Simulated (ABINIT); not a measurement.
Crystal: CaCl2.

```
Ca Cl
1.0
     6.40524    0.00000    0.00000
     0.00000    6.40524    0.00000
     0.00000    0.00000    4.18433
Ca Cl
2 4
Direct
  0.00000 0.00000 0.00000
  0.50000 0.50000 0.50000
  0.19680 0.80320 0.50000
  0.30320 0.30320 0.00000
  0.80320 0.19680 0.50000
  0.69680 0.69680 0.00000
```

The cell comes from a database or a generator and needn't be the stable form of this composition.

* Program: ABINIT 10.8.3 (patched build)
* Task: relaxation of cell and atoms
* Functional: PBEsol
* Potentials or basis: JTH PAW PBE v2.0
* Cutoff: 680 eV
* k mesh: 3 × 3 × 6
* Occupations: fermi-dirac, width 0.05 eV
* Spin: no spin polarisation

At the start: pressure -1.1 GPa; volume 28.61 Å³/atom.

Problem. How do energy, volume and symmetry change on relaxing?

Solution. Over 3 steps the energy falls by 2.9 meV/atom and the volume is 27.65 Å³/atom (-3.4 %); space group P4_2/mnm (No. 136, to 0.05 Å).

The path:
```
step  energy change (eV)  largest force (eV/Å)  pressure (GPa)  volume (Å³)
   1              0.0000                0.0379           -1.07       171.67
   2             -0.0036                0.0309           -0.97       171.11
   3             -0.0177                0.0283            0.09       165.90
```

Final structure:
```
Ca Cl
1.0
     6.33853    0.00000    0.00000
     0.00000    6.33853    0.00000
     0.00000    0.00000    4.12929
Ca Cl
2 4
Cartesian
  0.0000 0.0000 0.0000
  3.1693 3.1693 2.0646
  1.2515 5.0870 2.0646
  1.9178 1.9178 0.0000
  5.0870 1.2515 2.0646
  4.4208 4.4208 0.0000
```

Caveat: the PAW data sets were made with another functional, which shifts forces and pressure a little.

Run time: the PBEsol cell relaxation behind this (6 atoms in its input) took 79 s of wall time on 4 MPI ranks of Intel Xeon 6975P-C (Granite Rapids). Command: `mpirun --bind-to none -np 4 abinit run.abi > log 2>&1`. The host was shared with other jobs.
